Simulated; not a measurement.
Settings compared: BiPbClO2

The command:

```bash
dft run input.yaml --threads 1 --pin off --max-ram 2560MiB --backend cpu --events-out ev --progress --plain --runs-dir out
```

The input file (plane waves):

```yaml
crystal:
  lattice:
    - [-5.680481, 0.0, 0.0]
    - [0.0, -5.627986, 0.0]
    - [2.84024, 0.0, 6.271545]
  atoms:
    - { symbol: Pb, position: [0.385, 0.75, 0.77] }
    - { symbol: Pb, position: [0.615, 0.25, 0.23] }
    - { symbol: Bi, position: [0.09, 0.75, 0.18] }
    - { symbol: Bi, position: [0.91, 0.25, 0.82] }
    - { symbol: Cl, position: [0.75, 0.75, 0.5] }
    - { symbol: Cl, position: [0.25, 0.25, 0.5] }
    - { symbol: O, position: [0.75, 0.0, 0.0] }
    - { symbol: O, position: [0.25, 0.5, 0.0] }
    - { symbol: O, position: [0.25, 0.0, 0.0] }
    - { symbol: O, position: [0.75, 0.5, 0.0] }
  symmetry: { tolerance: 0.0003 }
kpoints:
  mp_grid: { grid: [4, 3, 4], shift: [0, 0, 0] }
magnetization:
  spin_polarized: false
scf:
  occupations: { method: fermi_dirac }
hamiltonian:
  pseudopotentials: { kind: paw }
  xc: pbe
total_charge: 2
basis:
  ecutwfc: 420
output:
  forces: true
  stress: true
  eigenvalues: true
  write_density: true
  write_potential: true
  elf: true
  volumetric_format: npy
```

Origin of the cell: a database entry, scaled a little.

The smearing width isn't typed, so it takes its default of 0.1 eV.

Output of this run (shortened):

```
Pseudopotentials: kind: paw
Pseudopotential: Pb, paw, valence charge 14, recommended cutoff 420 eV (normal), Pb.paw
Pseudopotential: Bi, paw, valence charge 15, recommended cutoff 420 eV (normal), Bi.paw
Pseudopotential: Cl, paw, valence charge 7, recommended cutoff 420 eV (normal), Cl.paw
Pseudopotential: O, paw, valence charge 6, recommended cutoff 420 eV (normal), O.paw
Functional definition: PBE
  exchange = pbe_x(kappa = kappa, mu = beta*pi^2/3)
  correlation = pbe_c(beta = beta)
Crystal: 10 atoms, lattice volume = 200.499 Å³
Basis set: ecut = 420 eV, 3895 PW (Γ), exchange–correlation on 80×80×96 points (8 copies of the dense FFT grid, shifted against one another)
Bands: 57, of which v1, the nominal top of the filled ones, is band 47 counted from 1 (46 counted from 0)
Symmetry: 8 space group operations
[… 10 lines left out …]
Initial density: superposition of atomic densities (neutral atoms scaled as one to the charged cell's electrons: chi_scale 0, normalization atom), corrected by the library's trained network
Functional: x = pbe(κ = 0.804, μ = 0.219515), c = pbe(β = 0.066725)
SCF iter   1: F=—  HF=-53053.660838 eV  Δρ=5.26e-2  dr2=1.03e1  defer=5
SCF iter   2: F=—  HF=-53052.172335 eV  Δρ=2.37e-2  dr2=3.23e0  defer=46
SCF iter   3: F=—  HF=-53051.508712 eV  Δρ=6.20e-3  dr2=3.44e-1  defer=46
SCF iter   4: F=—  HF=-53051.429863 eV  Δρ=2.39e-3  dr2=3.13e-2  defer=45
SCF iter   5: F=—  HF=-53051.428070 eV  Δρ=8.88e-4  dr2=3.63e-3  defer=45
SCF iter   6: F=—  HF=-53051.429013 eV  Δρ=2.92e-4  dr2=3.06e-4  defer=45
SCF iter   7: F=—  HF=-53051.429154 eV  Δρ=1.13e-4  dr2=5.40e-5  defer=45
SCF iter   8: F=—  HF=-53051.429067 eV  Δρ=4.19e-5  dr2=5.95e-6  defer=45
SCF iter   9: F=—  HF=-53051.429071 eV  Δρ=1.40e-5  dr2=4.99e-7  defer=45
SCF iter  10: F=-53051.429072 eV  HF=-53051.429072 eV  Δρ=3.87e-6  dr2=3.65e-8
SCF 1 converged in 10 iterations: F = -53051.429072 eV  dr2 = 3.65e-8
SCF converged after 10 iterations
Free energy (F): -53051.429072 eV
Harris-Foulkes:  -53051.429072 eV  (|F-HF|=4.03e-8)
Internal energy: -53051.242890 eV  (E = F + TS)
E sigma→0 (E₀):  -53051.335981 eV
Entropy (-TS):   -0.186182 eV (-18.618 meV/atom)
Fermi energy:    6.769525 eV
--- Per-component energies (eV) ---
  E_band       = -384.376522
  E_kinetic    = 2158.642550
  E_local      = -7552.877398  (includes V_loc(G=0)·N_el)
  E_nonlocal   = 2074.792960
  E_hartree    = 2727.582758
  E_xc         = -1228.439761
  E_vxc        = -1140.915866  (∫ρ·V_xc dr)
  E_paw        = -44087.457652  (= ΣΔE_a)
  E_vpaw       = -1379.193570  (= ΣTr[D̂ρ^β])
  E_aug_tail   = 0.008996  (compensation charges beyond the density's cutoff)
  E_ewald      = -7143.495343
  E_smearing   = -0.186182  (= −TS)
  E_deformation_potential = 28.316109  (in the stress; not in F)
  Σ components = -53051.429072   (vs F -53051.429072, Δ=0.00e0)
--- Forces (eV/Å), atoms counted from 1 ---
  atom   1  Pb    -0.000000    -0.000000     1.287226
  atom   2  Pb     0.000000     0.000000    -1.287226
[… 3 lines left out …]
  atom   6  Cl    -0.000000    -0.000000     0.006665
  atom   7  O     -0.414796     0.000000    -0.000000
  atom   8  O      0.414796     0.000000     0.000000
  atom   9  O      0.414796    -0.000000     0.000000
  atom  10  O     -0.414796    -0.000000    -0.000000
  max |Σ_I F_I| component: 1.67e-16 eV/Å
--- Stress (GPa, compression-positive) ---
       -3.482340       0.000000      -0.000000
        0.000000      -2.214527       0.000000
       -0.000000       0.000000      -1.196861
  P = ⅓ Tr σ = -2.2979 GPa (-22.979 kbar)
```

The same input was run again with these changes:

1. `scf.eigensolver.kind` default → davidson; `basis.precision` default → f64; `scf.mixing.algorithm` default → broyden; `scf.mixing.beta` default → 0.2
2. `scf.occupations.method` fermi_dirac → tetrahedron_uncorrected
3. `kpoints.mp_grid.grid` [4, 3, 4] → [2, 2, 2]
4. `scf.occupations.method` fermi_dirac → methfessel_paxton; `scf.occupations.width` default → 0.05; typed moments: none

```tsv
run	end	SCF iterations	P (GPa)	max force component (eV/Å)	gap on mesh (eV)	moment (μB)	ΔE(σ→0) (meV/atom)
base	converged	10	–	1.287	none	–	0
1	converged	17	–	1.287	none	–	0.00
2	converged	11	–	1.385	none	–	1.48
3	converged	10	–	1.350	none	–	11.14
4	converged	9	–	1.416	none	–	-0.87
```

Energies are compared only where functional, datasets, charge and starting cell are the same.

Not properties of the system: run 3 (too coarse or loose: `kpoints.mp_grid.grid` = [2, 2, 2]).

Caveats of the base run: charged cell with a uniform background, whose pressure depends on convention; no spin, though holes on the anions or broken bonds may carry moments; no spin-orbit coupling, though heavy elements are present; the k mesh is coarse if the cell is a metal.

The base run ran for 12 s on 1 thread of Arm Neoverse V2 (shared host), peak memory 0.51 GiB, from the program's own first density.
